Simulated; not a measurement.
Runs of the program on SnS. Symmetry: Cmcm, No. 63, orthorhombic system. Conventional cell: a = 4.148 Å, b = 11.480 Å, c = 4.177 Å, α = 90.00°, β = 90.00°, γ = 90.00°. Sn (site symmetry m2m) has 5 S at 2.63 to 2.96 Å as nearest neighbours. S (site symmetry m2m) is surrounded by 5 Sn at 2.63 to 2.96 Å. Measurements of this composition are mostly on another form, of space group No. 62.

| task | level | potentials or basis | cell | k mesh | cutoff (eV) | points for each segment of the path | gap on the mesh (eV) | pressure (GPa) | V0 of scaled cells (Å³/atom) | relaxed volume (Å³/atom) | B0 (GPa) | largest force (eV/Å) |
| --- | --- | --- | --- | --- | --- | --- | --- | --- | --- | --- | --- | --- |
| equation of state | PBE | built-in PAW small core | as given | 7 × 7 × 7 | 420 | - | - | - | 24.24 | - | 57 | - |
| equation of state | PBE | SPMS NC | as given | 7 × 7 × 7 | 544 | - | - | - | 24.29 | - | 57 | - |
| relaxation of cell and atoms | PBEsol+D3(BJ) | built-in PAW | relaxed | 7 × 7 × 7 | 420 | - | - | 0.0 | - | 21.92 | - | - |
| band structure | revPBE | built-in PAW | as given | 7 × 7 × 7 | 420 | 14 | (b) | (a) | - | - | - | 0.41 |
| single point | PBE | built-in PAW | as given | 5 × 5 × 5 | 420 | - | 1.00 | -1.4 | - | - | - | 0.42 |
| relaxation of cell and atoms | rPW86-PBE | built-in PAW | relaxed | 7 × 7 × 7 | 420 | - | 0.92 | 0.0 | - | 27.53 | - | - |

Alike in all rows: no spin polarisation; smearing fermi-dirac 0.05 eV.

Task: Fill in the values left out.

Result: (a) -0.1; (b) 0.88.

Caveats: the cell was measured hot, at 905 K (some runs); the PAW data sets come from PBE, with cores solved anew for the run's functional, which leaves a small shift of forces and pressure (some runs); spin-orbit coupling is left out, which moves the levels of the heavy elements (some runs); the cell was scaled at fixed shape and fractional positions, which overstates the stiffness of a crystal with free parameters, most of all of layers and chains (some runs); the plane-wave basis is chosen anew once the cell has moved, so the energies of steps on either side of that aren't comparable (some runs); odd divisions of the mesh miss points on the zone boundary, where band edges often lie, so the gap on the mesh can be too wide (some runs); the volume moved by -12 % from the deposited cell, more than functionals usually miss (some runs).

A k mesh can miss the band edges, and the runs leave out spin-orbit coupling on Sn.

Wall time of the runs with 4 atoms in the input: PBE single point, 2.1 s; revPBE band structure, 12 s; PBEsol+D3(BJ) cell relaxation, 33 s; rPW86-PBE cell relaxation, 33 s; PBE equation of state (2 runs), 31 to 49 s each. They ran on 2 threads of Arm Neoverse V1. This isn't a like-for-like benchmark. The hosts were shared, and the program was a development build.
